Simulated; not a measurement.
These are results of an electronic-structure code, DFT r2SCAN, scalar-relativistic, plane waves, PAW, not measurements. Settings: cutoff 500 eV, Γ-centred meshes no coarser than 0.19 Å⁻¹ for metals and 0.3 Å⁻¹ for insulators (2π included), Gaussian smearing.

These are static lattice energies at zero pressure. The comparison covers the computed candidates alone. For metals, differences of a few meV/atom aren't resolved. No run is spin-polarised.

15 distinct structures were compared, and only named types are asked about.

Question: Which is lower for K, the simple hexagonal or the fcc structure, and by how much?

Answer: The fcc structure, by 60 meV/atom. It takes 76.8 Å³/atom against 77.8.

Question: Which is lower for K, the bcc or the simple hexagonal structure, and by how much?

Answer: The bcc structure, by 60 meV/atom. It takes 76.1 Å³/atom against 77.8.

Question: Which is lower for K, the bcc or the omega structure, and by how much?

Answer: The bcc structure, by 9 meV/atom. It takes 76.1 Å³/atom against 76.6.

Timing: 25 of the runs behind this (r2SCAN cell relaxation) took 3.4 s to 9.4 min of wall time each (median 67 s), on 1 to 8 threads of Intel Xeon Platinum 8488C (Sapphire Rapids), where recorded. Some hosts were shared with other jobs. The program was a development build.
